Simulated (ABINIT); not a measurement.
SrMoO3:

```
Mo Sr O
1.0
     4.08058    0.00000    0.00000
     0.00000    4.08058    0.00000
     0.00000    0.00000    4.08058
Mo Sr O
1 1 3
Direct
  0.00000 0.00000 0.00000
  0.50000 0.50000 0.50000
  0.00000 0.00000 0.50000
  0.00000 0.50000 0.00000
  0.50000 0.00000 0.00000
```

The cell is a database's computed one.

Base run:

```yaml
Program: ABINIT 10.8.3 (patched build)
Functional: PBEsol
Potentials_or_basis: PseudoDojo NC SR PBEsol v0.4 stringent
Cutoff: 1143 eV
k_mesh: 5 × 5 × 5
Occupations: fermi-dirac, width 0.05 eV
Spin: no spin polarisation
```

Its results: band gap on the k mesh none (metal or under the smearing width); pressure -16.2 GPa.

Task: The run is repeated on the same cell with these changes: functional from PBEsol to PBE; potentials or basis from PseudoDojo NC SR PBEsol v0.4 stringent to PseudoDojo NC SR PBE v0.4 stringent; cutoff from 1143 eV to 1252 eV. What comes out?

Result: Band gap on the k mesh none (metal or under the smearing width); pressure -10.3 GPa.

Caveats: so large a pressure means that the cell lies far from this level's equilibrium, or that cutoff or potentials fall short (some runs).

Wall times with 5 atoms in the input: PBEsol single point, 67 s on one thread of Arm Neoverse V2; PBE single point, 86 s on one thread of Arm Neoverse V1. Launch command: `abinit run.abi > log 2>&1`. Each time covers all that its run computed. The hosts were shared with other jobs, which can slow a run.
